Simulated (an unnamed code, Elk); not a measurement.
# GaAs: the valence top measured from core levels

```
CELL_PARAMETERS angstrom
0.00000 2.82685 2.82685
2.82685 0.00000 2.82685
2.82685 2.82685 0.00000
ATOMIC_POSITIONS crystal
Ga 0.00000 0.00000 0.00000
As 0.75000 0.75000 0.75000
```

Atoms are numbered in the order listed.

The cell is COD entry 9008845, as deposited and not checked against the literature; nothing was relaxed.

All numbers below come from DFT, PBE, all-electron APW+lo, Dirac cores, scalar-relativistic bands in Elk 11.2.3 with local patches.

The runs use a Γ-centred 9×9×9 k mesh, Fermi–Dirac smearing of 0.0544 eV, R·Kmax = 8 on the mean sphere radius, lmax = 10, no spin polarisation; the unnamed code's LAPW agrees with Elk's plain run of this crystal within 0.15 eV in the gap (where the two part, Elk's levels and gaps are left out).

The cell is scaled evenly. Fractional coordinates are held (clamped ions).

Sphere radii are held at Ga 2.12, As 2.12 bohr; cores are solved by the Dirac equation on point nuclei.

Only quantities that a quadratic follows smoothly over the whole series are listed; rougher ones are left out.

```csv
ln(V/Vcell),Ga 3p3/2 below the valence top (eV),As 3p3/2 below the valence top (eV)
-0.0619,93.255,126.552
-0.0408,93.220,126.524
-0.0305,93.204,126.512
-0.0101,93.173,126.488
0.0000,93.159,126.477
0.0100,93.146,126.467
0.0198,93.133,126.457
0.0296,93.121,126.448
0.0392,93.110,126.439
0.0583,93.088,126.424
```

**Question.** Fit the series: how does the valence top move against each core level?

**Answer.** Least-squares fits y = p0 + p1 x + p2 x² to the rows give Ga 3p3/2 below the valence top (eV): p1 = -1.38, p2 = 2.7; As 3p3/2 below the valence top (eV): p1 = -1.06, p2 = 2.5. Were the core levels fixed on an absolute scale, p1 would be the deformation potential of the valence top; they shift too, and differently on each atom.

**Question.** One run, at ln(V/Vcell) = -0.0202, is withheld. Predict its row.

**Answer.** The fits give 93.188, 126.499; the run gave 93.188, 126.500.

Wall-clock times with 2 atoms in the input: unnamed code, 60 s, on one thread of Arm Neoverse processors (where recorded). The unnamed code was a development build.
